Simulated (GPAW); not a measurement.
Wanted: an ASE script for a GPAW 26.7.0 run.

```
Task                : equation of state
Functional          : r2SCAN
Potentials or basis : GPAW PAW data sets (gpaw-data 1.2.1)
Cutoff              : 600 eV
Basis               : pw
k mesh              : 9 × 9 × 5
Occupations         : fermi-dirac, width 0.05 eV
Spin                : no spin polarisation
Maxiter             : 150
Eos scales          : [0.94, 0.96, 0.98, 1.0, 1.02, 1.04, 1.06]
```

TiAl:

```
Ti Al
1.0
     2.86726    0.00000    0.00000
    -1.43363    2.48312    0.00000
     0.00000    0.00000    4.67808
Ti Al
1 1
Direct
  0.00000 0.00000 0.00000
  0.33333 0.66667 0.50000
```

The cell comes from a database or a generator and needn't be the stable form of this composition.

The input as run:

run.py

```python
from ase import Atoms
from ase.eos import EquationOfState
from ase.io import Trajectory
from ase.units import GPa
from gpaw import GPAW, PW

atoms = Atoms(['Ti', 'Al'],
              cell=[[2.8672622327, 0.0, 0.0],
                    [-1.4336311163, 2.4831219328, 0.0],
                    [0.0, 0.0, 4.678083]],
              scaled_positions=[[0.0, 0.0, 0.0],
                                [0.3333333333, 0.6666666667, 0.5]],
              pbc=True)

traj = Trajectory('eos.traj', 'w')
volumes, energies = [], []
for x in [0.94, 0.96, 0.98, 1.0, 1.02, 1.04, 1.06]:
    a = atoms.copy()
    a.set_cell(atoms.cell * x**(1 / 3), scale_atoms=True)
    calc = GPAW(mode=PW(600),
                xc='MGGA_X_R2SCAN+MGGA_C_R2SCAN',
                kpts={'size': (9, 9, 5), 'gamma': True},
                occupations={'name': 'fermi-dirac', 'width': 0.05},
                nbands=17,
                convergence={'density': 1e-05, 'energy': 1e-05},
                maxiter=150,
                txt=f'eos-{x:.2f}.txt')
    a.calc = calc
    energies.append(a.get_potential_energy(force_consistent=True))
    volumes.append(a.get_volume())
    p = -a.get_stress()[:3].mean() / GPa
    calc.write(f'eos-{x:.2f}.gpw')
    traj.write(a)
    print(f'{x:.2f} {volumes[-1]:10.4f} A^3 {energies[-1]:14.6f} eV {p:9.3f} GPa', flush=True)

v0, e0, B = EquationOfState(volumes, energies, eos='birchmurnaghan').fit()
print(f'V0 = {v0:.4f} A^3, E0 = {e0:.6f} eV, B0 = {B / GPa:.2f} GPa')
```

Potentials or basis: GPAW PAW data sets (gpaw-data 1.2.1), pw.

Launch:

```bash
$ OMP_NUM_THREADS=1 python run.py
```

It gave:

The equilibrium volume is 16.54 Å³/atom (rough: see the caveat). The bulk modulus at fixed shape and positions is 113 GPa (rough).

Caveat: the cell was scaled at fixed shape and fractional positions, which overstates the stiffness of a crystal with free parameters, most of all of layers and chains; the PAW data sets were made with another functional, which shifts forces and pressure a little.

Run time: 6.2 min on 1 thread of Arm Neoverse V1, on a shared host, peak memory 0.72 GiB.
